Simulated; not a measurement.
**Ge: an alloy series on one sublattice**

Ge, Fd-3m, a = 5.760 Å. The program: PBE, PAW, 420 eV, Γ-centred 8×8×8 mesh on 6 atoms, Gaussian smearing 0.10 eV; no spin polarisation. Sn replaces Ge on a share x of its sites in ordered cells of 6 atoms, relaxed within their symmetry; both ends keep this structure, and each row is the lowest of the orders tried at that x (1 to 2). The mixing energy is per mixed site over the two ends.

```tsv
x	mixing energy (meV/site)	V (Å³/atom)
0.000	0.0	23.883
0.167	24.9	25.854
0.333	?	?
0.500	28.4	30.070
0.833	20.1	34.502
1.000	0.0	36.901
```

Problem. Fit the regular-solution form ΔH = Ω x(1 − x), and V = the straight line between the end volumes + b x(1 − x), to the other rows and predict the missing row.

Solution. With w = x(1 − x): x = 0.167, w = 0.1391, ΔH/w = 179, excess volume -0.203; x = 0.500, w = 0.2500, ΔH/w = 114, excess volume -0.322; x = 0.833, w = 0.1391, ΔH/w = 144, excess volume -0.225. Least squares through zero (Σ w·y / Σ w²) gives Ω = 132.0 meV and b = -1.384 Å³. ΔH/w isn't constant, so Ω is only an average. At face value a random solution would unmix below Ω/2k_B = 770 K. The orders tried at one x differ by up to 19 meV/site, and taking the lowest tends to put Ω under a random alloy's. At x = 0.333, w = 0.2221: ΔH = 29.3 meV/site and V = 27.911 Å³/atom (computed 27.896). The run gave 33.7 meV/site, so the fit is 4.4 meV/site too low, within the rms miss on the fitted rows (4.7 meV/site): the form describes this series only roughly.

The computed energies at x = 0.167 and 0.833 differ by 4.8 meV/site, though both cells hold the same order with the two species exchanged: a skew, which a form symmetric in x can't hold.

Cost: 8 runs of about 25 core-minutes in all, on Intel Xeon 6975P-C (Granite Rapids) (shared hosts).